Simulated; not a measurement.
# Al2O3 (R-3): notebook

One crystal, Al2O3, is run at these levels: PBE; tasks: single point.

Program: an electronic-structure code. These are calculated values, not measurements. Logs are shortened: lines on timing, memory, paths and dates and some standing lists are left out, and cuts for length are marked.

## 1. The structure

Symmetry: R-3, No. 148, trigonal system. Conventional cell: a = 4.798 Å, b = 4.798 Å, c = 13.388 Å, α = 90.00°, β = 90.00°, γ = 120.00°. Around Al (site symmetry 3) lie 6 O at 1.83 to 2.00 Å. Al (site symmetry -3) has 6 O at 1.92 Å as nearest neighbours. Al (site symmetry -3) has 6 O at 1.91 Å as nearest neighbours. O (site symmetry 1) is surrounded by 4 Al at 1.83 to 2.00 Å.

Measurements of this composition are mostly on another form, of space group No. 167.

## 2. Single point, PBE

File input.yaml:

```yaml
crystal:
  lattice:
    - [2.3988000139, 1.3849478338, 4.4627087]
    - [-2.3988000139, 1.3849478338, 4.4627087]
    - [0.0, -2.7698956675, 4.4627087]
  atoms:
    - { symbol: Al, position: [0.69319815, 0.69319815, 0.69319815] }
    - { symbol: Al, position: [0.30680185, 0.30680185, 0.30680185] }
    - { symbol: Al, position: [0.5, 0.5, 0.5] }
    - { symbol: Al, position: [0.0, 0.0, 0.0] }
    - { symbol: O, position: [0.10797252, 0.39603771, 0.72036147] }
    - { symbol: O, position: [0.27963853, 0.89202748, 0.60396229] }
    - { symbol: O, position: [0.60396229, 0.27963853, 0.89202748] }
    - { symbol: O, position: [0.39603771, 0.72036147, 0.10797252] }
    - { symbol: O, position: [0.72036147, 0.10797252, 0.39603771] }
    - { symbol: O, position: [0.89202748, 0.60396229, 0.27963853] }
hamiltonian:
  xc: pbe
  pseudopotentials: { kind: paw }
kpoints:
  mp_grid: { grid: [7, 7, 7] }
scf:
  occupations: { method: fermi_dirac, width: 0.05 }
basis:
  ecutwfc: "350 eV"
output:
  forces: true
  stress: true
  eigenvalues: true
```

Potentials or basis: built-in PAW.

Started as:

```
$ dft run input.yaml --threads 4 --pin off --max-ram 11264MiB --backend cpu --events-out ev --progress --plain --runs-dir out
```

Standard output:

```text
Warning: basis.ecutwfc = 350 eV is below the records' recommended 420 eV, and the density's cutoff is lower with it unless basis.ecutrho_ratio is high enough to keep the records' density cutoff: compare with a run at a higher cutoff
Warning: RAYON_NUM_THREADS=4 ignored (pool sized by the plan → 4); use --threads N
Engine: dft, aarch64-unknown-linux-gnu
Pseudopotentials: kind: paw
Pseudopotential: Al, paw, valence charge 3, recommended cutoff 420 eV (normal), Al.paw
Pseudopotential: O, paw, valence charge 6, recommended cutoff 420 eV (normal), O.paw
Functional definition: PBE
  parameter kappa = 0.804
  parameter beta = 0.06672455060314922
  exchange = pbe_x(kappa = kappa, mu = beta*pi^2/3)
  correlation = pbe_c(beta = beta)
Crystal: 10 atoms, lattice volume = 88.956 Å³
Basis set: ecut = 350 eV, 1321 PW (Γ), exchange–correlation on 72×72×72 points (8 copies of the dense FFT grid, shifted against one another)
Bands: 34, of which v1, the nominal top of the filled ones, is band 24 counted from 1 (23 counted from 0)
Symmetry: 6 space group operations
Space group: R-3 (ITA 148), of the structure as read, at distance tolerance 4.5e-5 Å
k-points: 60 of 343
Non-local potential: Al, projectors of the file, l = 0: 2, l = 1: 2, l = 2: 1
Non-local potential: O, projectors of the file, l = 0: 2, l = 1: 2, l = 2: 1
PAW form: soft (Blöchl's): semilocal exchange-correlation on the pseudo side does not see the compensation charge
PAW one-centre angular grid: Al, 110 points (default); XC on 64 Gauss nodes
PAW one-centre angular grid: O, 110 points (default); XC on 64 Gauss nodes
Initial density: superposition of atomic densities (neutral atoms: chi_scale 0, normalization atom), corrected by the library's trained network
Initial wavefunctions: pseudopotential atomic-orbital guess
Functional: x = pbe(κ = 0.804, μ = 0.2195149727645171), c = pbe(β = 0.06672455060314922)
SCF iter   1: F=—  HF=-5568.334337 eV  |F-HF|=—  |Δ(HF+E_count)|=         —  Δρ=6.90e-3  dr2=1.02e-2  ethr=1.77e-3  ⟨swp⟩=7.3  Hψ=10958  notcnv=0  defer=24
preconditioner: auto → Resta (q_TF=auto, 2.462 Å⁻¹)  ε∞=3.5  [insulator: Δε(μ)=6.050 eV  Ē_g=17.406 eV  σ=0.050 eV  W_gap=1.00  n_scr=20 (ndim 8)  ℏωp=27.3 eV  f_vac=0.004  D(μ)=0.00/eV (n_scr^D=0)  ε∞_Penn≈3.5]
SCF iter   2: F=—  HF=-5568.337163 eV  |F-HF|=—  |Δ(HF+E_count)|=   2.83e-3  Δρ=2.96e-3  dr2=1.78e-3  ethr=2.12e-5  ⟨swp⟩=2.0  Hψ=4070  notcnv=0  defer=172
SCF iter   3: F=—  HF=-5568.339050 eV  |F-HF|=—  |Δ(HF+E_count)|=   1.89e-3  Δρ=1.07e-3  dr2=2.15e-4  ethr=3.70e-6  ⟨swp⟩=2.0  Hψ=2951  notcnv=0  defer=112
automatic band count: iteration 3 solves 33 bands in place of 34: the levels show a gap, and the empty bands left out lie too high to hold charge; the band table lists the bands solved (type scf.n_extra_bands for more)
SCF iter   4: F=—  HF=-5568.339365 eV  |F-HF|=—  |Δ(HF+E_count)|=   3.16e-4  Δρ=8.50e-5  dr2=4.60e-6  ethr=4.47e-7  ⟨swp⟩=2.0  Hψ=2895  notcnv=0  defer=112
SCF iter   5: F=—  HF=-5568.339388 eV  |F-HF|=—  |Δ(HF+E_count)|=   2.24e-5  Δρ=1.56e-5  dr2=2.06e-7  ethr=9.59e-9  ⟨swp⟩=2.1  Hψ=3032  notcnv=0  defer=112
SCF iter   6: F=-5568.339388 eV  HF=-5568.339388 eV  |F-HF|=9.44e-9  |Δ(HF+E_count)|=   1.88e-7  Δρ=3.03e-6  dr2=6.99e-9  ethr=2.08e-10  ⟨swp⟩=10.4  Hψ=9322  notcnv=0
SCF 1 converged in 6 iterations: F = -5568.339388 eV  dr2 = 6.99e-9
SCF converged after 6 iterations
Free energy (F): -5568.339388 eV
Harris-Foulkes:  -5568.339388 eV  (|F-HF|=9.44e-9)
Internal energy: -5568.339388 eV  (E = F + TS)
E sigma→0 (E₀):  -5568.339388 eV
Fermi energy:    10.107896 eV
--- Per-component energies (eV) ---
  E_band       = 33.407182
  E_kinetic    = 1190.921116
  E_local      = -2145.208698  (includes V_loc(G=0)·N_el)
  E_nonlocal   = 319.347454
  E_hartree    = 800.030978
  E_xc         = -615.696290
  E_vxc        = -699.725506  (∫ρ·V_xc dr)
  E_paw        = -2820.383146  (= ΣΔE_a)
  E_vpaw       = -232.007597  (= ΣTr[D̂ρ^β])
  E_aug_tail   = 0.019468  (compensation charges beyond the density's cutoff)
  E_ewald      = -2297.370271
  E_smearing   = -0.000000  (= −TS)
  E_closure    = -0.000000  (closes the sum)
  Σ components = -5568.339388   (vs F -5568.339388, Δ=0.00e0)
--- Forces (eV/Å), atoms counted from 1 ---
  atom   1  Al    -0.00000000     0.00000000     0.05996777
  atom   2  Al     0.00000000    -0.00000000    -0.05996777
  atom   3  Al     0.00000000     0.00000000     0.00000000
  atom   4  Al     0.00000000     0.00000000    -0.00000000
  atom   5  O      0.01939725    -0.07066317     0.19318411
  atom   6  O     -0.05149748    -0.05213010    -0.19318411
  atom   7  O      0.07089473    -0.01853308    -0.19318411
  atom   8  O     -0.07089473     0.01853308     0.19318411
  atom   9  O      0.05149748     0.05213010     0.19318411
  atom  10  O     -0.01939725     0.07066317    -0.19318411
  max |Σ_I F_I| component: 3.47e-18 eV/Å
--- Stress (GPa, compression-positive) ---
        7.667565       0.000010      -0.000000
       -0.000010       7.667565      -0.000000
       -0.000000      -0.000000       7.441992
  P = ⅓ Tr σ = 7.5924 GPa (75.924 kbar)
--- Band table (eV; the first three rows and the last of 60) ---
  k-point 0: bands = ["-12.2324", "-9.8549", "-9.5164", "-9.5164", "-9.5022", "-9.5022", "0.3736", "1.4867", "1.9081", "1.9081", "2.1944", "2.5152", "2.5152", "3.9198", "4.1965", "5.5943", "5.5943", "5.9985", "5.9985", "6.2108", "6.2108", "6.9457", "6.9609", "6.9609", "13.0362", "16.0180", "17.8987", "18.7178", "18.7178", "18.7822", "19.3970", "19.7827", "19.7827"]
  k-point 1: bands = ["-12.1316", "-9.8941", "-9.7057", "-9.6566", "-9.4234", "-9.3879", "0.4332", "1.3516", "1.7075", "1.8624", "2.3859", "2.7201", "2.8641", "4.1866", "4.5241", "5.2901", "5.4550", "5.8701", "5.9995", "6.0459", "6.1025", "6.7044", "6.9304", "6.9729", "13.4971", "16.3338", "17.4670", "18.3131", "18.5717", "18.8259", "19.2616", "19.7001", "20.0342"]
  k-point 2: bands = ["-11.8428", "-10.2582", "-9.7899", "-9.7191", "-9.4180", "-9.3395", "0.5851", "1.0586", "1.7953", "1.9856", "2.3326", "3.3560", "3.5744", "4.5324", "4.7935", "4.8835", "5.1280", "5.3675", "5.6923", "5.9628", "6.1105", "6.4447", "6.8399", "6.9008", "14.5331", "16.8584", "16.9369", "17.6012", "18.1114", "18.6391", "19.1291", "19.3681", "19.8562"]
  k-point 59: bands = ["-11.7464", "-10.4613", "-9.7904", "-9.7191", "-9.3868", "-9.3460", "0.9760", "1.5289", "2.2153", "2.4399", "2.7874", "2.8843", "3.3462", "3.9988", "4.2508", "4.6914", "4.9490", "5.2235", "5.6637", "5.7373", "6.0152", "6.1055", "6.7166", "6.8658", "15.5112", "15.7201", "17.5682", "18.2983", "18.8009", "19.1103", "19.2478", "19.4920", "19.9424"]
```

Run time: 2.5 s. Hardware: 4 threads of Arm Neoverse V1, shared host; peak memory 0.42 GiB.

Results:

| Property | Result |
| --- | --- |
| Free energy | -5568.3394 eV |
| Pressure | 7.6 GPa |
| Largest force | 0.207 eV/Å |
| Band gap on the k mesh | 6.06 eV, indirect (least direct gap 6.08 eV) |

Forces in eV/Å, atoms in the order of the input:
```
Al   0.000  0.000  0.060
Al   0.000  0.000 -0.060
Al   0.000  0.000  0.000
Al   0.000  0.000  0.000
O    0.019 -0.071  0.193
O   -0.051 -0.052 -0.193
O    0.071 -0.019 -0.193
O   -0.071  0.019  0.193
O    0.051  0.052  0.193
O   -0.019  0.071 -0.193
```

Levels at points of the mesh, in eV from the valence-band top:
| k point | band 20 | band 21 | band 22 | band 23 | band 24 | band 25 | band 26 | band 27 | band 28 | band 29 |
| --- | --- | --- | --- | --- | --- | --- | --- | --- | --- | --- |
| (0.00, 0.00, 0.00) | -0.77 | -0.77 | -0.03 | -0.02 | -0.02 | 6.06 | 9.04 | 10.92 | 11.74 | 11.74 |

Caveat: odd divisions of the mesh miss points on the zone boundary, where band edges often lie, so the gap on the mesh can be too wide; the pressure holds a Pulay correction of +8.2 GPa for the finite cutoff; the cutoff lies under the one recommended for these potentials. As with any semilocal functional, this PBE gap is likely too small.

## 3. Single point, PBE

input.yaml: that of step 2 with these lines changed.

```diff
@@ -20,7 +20,5 @@
 kpoints:
-  mp_grid: { grid: [7, 7, 7] }
+  mp_grid: { grid: [5, 5, 5] }
 scf:
   occupations: { method: fermi_dirac, width: 0.05 }
-basis:
-  ecutwfc: "350 eV"
 output:
```

Potentials or basis: built-in PAW.

Started as:

```
$ dft run input.yaml --threads 4 --pin off --max-ram 11264MiB --backend cpu --events-out ev --progress --plain --runs-dir out
```

Run time: 1.4 s. Hardware: 4 threads of Arm Neoverse V1, shared host; peak memory 0.4 GiB.

The run converged. Its results:

```
Free energy            : -5568.8911 eV
Pressure               : 8.0 GPa
Largest force          : 0.249 eV/Å
Band gap on the k mesh : 6.07 eV, indirect (least direct gap 6.09 eV)
```

Forces in eV/Å, atoms in the order of the input:
```
Al   0.000  0.000  0.048
Al   0.000  0.000 -0.048
Al   0.000  0.000  0.000
Al   0.000  0.000  0.000
O    0.021 -0.091  0.231
O   -0.068 -0.064 -0.231
O    0.090 -0.027 -0.231
O   -0.090  0.027  0.231
O    0.068  0.064  0.231
O   -0.021  0.091 -0.231
```

Stress tensor (GPa, compression positive):
```
8.10 0.00 0.00
0.00 8.10 0.00
0.00 0.00 7.86
```

Levels at points of the mesh, in eV from the valence-band top:
```
           k point  band 22  band 23  band 24  band 25  band 26  band 27
(0.00, 0.00, 0.00)    -0.04    -0.02    -0.02     6.07     9.04    10.92
```

Caveat: odd divisions of the mesh miss points on the zone boundary, where band edges often lie, so the gap on the mesh can be too wide; the pressure holds a Pulay correction of +0.8 GPa for the finite cutoff. A k mesh can miss the band edges.
